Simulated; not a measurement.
A plane-wave DFT run (scalar-relativistic PAW potentials unless the input names others): input and command.

```yaml
crystal:
  lattice:
    - [0.0, 3.51, 3.51]
    - [3.51, 0.0, 3.51]
    - [3.51, 3.51, 0.0]
  atoms:
    - { symbol: Cs, position: [0.0641025641, -0.0641025641, -0.0641025641] }
    - { symbol: Cl, position: [0.5, 0.5, 0.5] }
basis:
  ecutwfc: 420
kpoints:
  mp_grid: { grid: [6, 6, 6] }
hamiltonian:
  xc: pbe
scf:
  occupations: { method: gaussian, width: 0.05 }
  max_iter: 50
output:
  forces: true
  eigenvalues: true
  stress: true
accuracy: [1, 2]
```

```bash
dft run input.yaml --threads 1 --pin off --max-ram 1228MiB --backend cpu --events-out ev --progress --plain --runs-dir out
```

Q: What will the program do with this input?

A: The program refuses it, because of a value of the wrong type (accuracy: not typed → [1, 2]). Without that key it is accepted.

Abridged log:
```
Error: YAML parse error: error: line 22 column 11: expected string scalar
  --> <input>:22:11
   |
20 |   eigenvalues: true
21 |   stress: true
22 | accuracy: [1, 2]
   |           ^ expected string scalar
```